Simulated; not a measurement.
WN2:

```xyz
3
Lattice="1.4450 0.8343 5.4667 -1.4450 0.8343 5.4667 0.0000 -1.6685 5.4667" Properties=species:S:1:pos:R:3 pbc="T T T"
W     0.0000    0.0000    0.0000
N     0.0000    0.0000   13.4972
N     0.0000    0.0000    2.9028
```

```yaml
Program: an electronic-structure code
Task: relaxation of cell and atoms
Functional: BLYP
Dispersion: D3(BJ)
Potentials_or_basis: built-in PAW
Cutoff: "420 eV (not typed: the program's choice for these potentials)"
k_mesh: 11 × 11 × 11
Occupations: fermi-dirac, width 0.05 eV
Spin: no spin polarisation
```

At the start: volume 13.18 Å³/atom.

Q: How do energy, volume and symmetry change on relaxing?

A: It ends after 18 steps and the volume is 11.99 Å³/atom (-9.0 %); space group R-3m (No. 166, to 0.05 Å).

Step by step:
```
step  energy change (eV)  largest force (eV/Å)  volume (Å³)
   1              0.0000                0.4316        39.54
   2             -0.1368                1.2407        35.40
   3             -0.5652                1.9589        30.81
   4             -1.1696                2.9086        28.21
   5             -2.4217                3.3952        27.17
   6             -4.2924                4.5289        27.57
   7             -6.3118                3.4566        28.63
   8             -7.3695                1.3406        31.30
   9             -7.6280                0.0169        33.75
  10             -7.6683                0.3651        36.11
  11             -7.6750                0.0888        36.03
  12             -7.6759                0.0038        36.10
  13             -7.6812                0.0069        36.10
  14             -7.6819                0.0007        36.02
  15             -7.6820                0.0006        35.98
  16             -7.6816                0.0004        35.98
  17             -7.6816                0.0000        35.96
  18             -7.6816                0.0000        35.96
```

Final structure:
```yaml
crystal:
  lattice:
    - [1.51630, 0.87544, 4.51560]
    - [-1.51630, 0.87544, 4.51560]
    - [0.00000, -1.75088, 4.51560]
  atoms:
    - { symbol: W, position: [0.00000, 0.00000, 0.00000] }
    - { symbol: N, position: [0.74282, 0.74282, 0.74282] }
    - { symbol: N, position: [0.25718, 0.25718, 0.25718] }
```

Caveat: the plane-wave basis is chosen anew once the cell has moved, so the energies of steps on either side of that aren't comparable; the pressure holds a Pulay correction of +0.6 GPa for the finite cutoff; pairwise dispersion overbinds metals, which lowers pressure and volume; the PAW data sets come from PBE, with cores solved anew for the run's functional, which leaves a small shift of forces and pressure.

Run time: a run of the BLYP+D3(BJ) cell relaxation behind this (3 atoms in its input) took 65 s of wall time on one thread of Intel Xeon at 2.3 GHz, with a peak memory of 0.42 GiB. The command was `dft run input.yaml --threads 1 --pin off --max-ram 3584MiB --backend cpu --events-out ev --progress --plain --runs-dir out`. The host was shared, and the program was a development build.
